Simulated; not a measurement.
**HoSb: energy against volume and a worked fit**

Symmetry: Fm-3m, No. 225, cubic system. The conventional cell has a = 6.130 Å, b = 6.130 Å, c = 6.130 Å, α = 90.00°, β = 90.00°, γ = 90.00°. Around Ho (site symmetry m-3m) lie 6 Sb at 3.06 Å. Sb (site symmetry m-3m) is surrounded by 6 Ho at 3.06 Å.

The cell was scaled at fixed shape and fractions and run with an electronic-structure code, all-electron LAPW, scalar-relativistic; LDA, k mesh 8 × 8 × 8 on the cell of 2 atoms, fermi-dirac occupations of 0.05 eV, collinear spin, ferromagnetic start, no spin-orbit coupling. Energies are those that the program minimises, any entropy of the smearing included. For a metal such a mesh isn't converged to the digits shown. The magnetic state is the one that the start led to, which needn't be the lowest. Plain semilocal runs treat an open f shell poorly.

| V (Å³/atom) | energy over the lowest row (meV/atom) |
| --- | --- |
| 27.0657 | 4.24 |
| 27.6416 | 0.00 |
| 28.2174 | ? |
| 28.7933 | 4.53 |
| 29.3692 | 12.49 |
| 29.9450 | 23.72 |
| 30.5209 | 37.93 |

Problem. Fit the third-order Birch-Murnaghan form, give V0, B0 and B′, and predict the energy left open.

Solution. With y = (V0/V)^(2/3), E = E0 + (9 V0 B0/16) [(y - 1)³ B′ + (y - 1)² (6 - 4y)]. Least squares through the rows shown give V0 = 27.8938 Å³/atom, E0 = -0.42 meV, B0 = 57.78 GPa (1 eV/Å³ = 160.218 GPa) and B′ = 4.03, with a largest miss of 0.01 meV. At V = 28.2174 the form with these constants gives 0.24 meV; the run gave 0.24 meV an atom.

Timing: the LDA equation of state behind this (2 atoms in its input) took 7.2 min on 2 threads of Arm Neoverse V2. The host was shared, and the program was a development build.
